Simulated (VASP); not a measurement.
# CoO: a run that fails (transport in the constant relaxation-time approximation)

CoO, Fm-3m (no. 225), 2 atoms in the cell. LDA, Boltzmann transport, constant relaxation time; PAW potentials Co, O (LDA set).

INCAR:
```
SYSTEM = CoO
PREC = Accurate
ENCUT = 520
EDIFF = 1E-8
LREAL = .FALSE.
LASPH = .TRUE.
LWAVE = .FALSE.
LCHARG = .FALSE.
ALGO = Normal
NELM = 100
ISMEAR = 1
SIGMA = 0.1
GGA = CA
ISPIN = 2
MAGMOM = 2 0
LMAXMIX = 4
ELPH_MODE = TRANSPORT
ELPH_SCATTERING_APPROX = CRT
TRANSPORT_RELAXATION_TIME = 1E-14
ELPH_ISMEAR = -24
ELPH_SELFEN_TEMPS = 150 300 450 600
ELPH_SELFEN_CARRIER_DEN = 0.0
TRANSPORT_NEDOS = 501
KPAR = 4
ELPH_FERMI_NEDOS = 501
ELPH_NBANDS = 18
```

KPOINTS:
```
Automatic mesh
0
Gamma
  15 15 15
  0 0 0
```

KPOINTS_ELPH:
```
Automatic mesh
0
Gamma
  26 26 26
  0 0 0
```

POSCAR:
```
CoO
1.0
    0.0000000000      2.1315000000      2.1315000000
    2.1315000000      0.0000000000      2.1315000000
    2.1315000000      2.1315000000      0.0000000000
Co O
1 1
Direct
    0.0000000000      0.0000000000      0.0000000000
    0.5000000000      0.5000000000      0.5000000000
```

Commands:
```
cat potpaw_LDA.64/Co/POTCAR potpaw_LDA.64/O/POTCAR > POTCAR
mpirun -np 4 vasp_std > vasp.out
```

VASP's last message:
```
ELPH_SCATTERING_APPROX was not specified or recognized. Must be one or a combination of CRTA, SERTA, ERTA_TAU, ERTA_LAMBDA, MRTA_TAU or MRTA_LAMBDA
```

## What went wrong?

Cause: misspelt approximation.

Changes that mend it:
```
- ELPH_SCATTERING_APPROX = CRT
+ ELPH_SCATTERING_APPROX = CRTA
```
